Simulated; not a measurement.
## What a change of settings does to a run on Si

The cell comes from COD entry 9011656, which wasn't checked; take it as a given geometry. The listed cell was then made from it by scaling, straining or moving an atom.

First run: DFT, r2SCAN, all-electron LAPW, scalar-relativistic.

Command: `dft run input.yaml --threads 1 --pin off --max-ram 2048MiB --backend cpu --events-out ev --progress --plain --runs-dir out` The run took 20 s on 1 thread of AMD EPYC 9R45 96-Core Processor (Zen 5), with other jobs on the host, peak memory 0.8 GiB.

```yaml
crystal:
  lattice:
    - [-2.2205773517, 2.3364893192, 1.2577681579]
    - [2.2205773517, -2.3364893192, 1.2577681579]
    - [2.2205773517, 2.3364893192, -1.2577681579]
  atoms:
    - { symbol: Si, position: [0.807, 0.557, 0.25] }
    - { symbol: Si, position: [0.193, 0.443, 0.75] }
kpoints:
  mp_grid: { grid: [16, 16, 16] }
scf:
  occupations: { method: fermi_dirac, width: 0.05 }
hamiltonian:
  xc: r2scan
  pseudopotentials: { kind: all_electron, lapw: { basis_error: 0.0005 } }
output:
  forces: true
  stress: true
  eigenvalues: true
```

Result: converged; pressure 22.3 GPa; largest force 0.077 eV/Å; no gap on the k mesh; 6 SCF iterations.

The input is then changed:

```diff
@@ -8,7 +8,8 @@
     - { symbol: Si, position: [0.193, 0.443, 0.75] }
 kpoints:
-  mp_grid: { grid: [16, 16, 16] }
+  mp_grid: { grid: [16, 16, 16], shift: [0.5, 0.5, 0.5] }
 scf:
   occupations: { method: fermi_dirac, width: 0.05 }
+  mixing: { preconditioner: ldos }
 hamiltonian:
   xc: r2scan
```

(1) What does the second run give?

Results:

(1) It converged; energy at zero smearing -0.3 meV/atom from the first run; pressure 22.4 GPa; largest force 0.069 eV/Å; no gap on the k mesh; 6 SCF iterations.
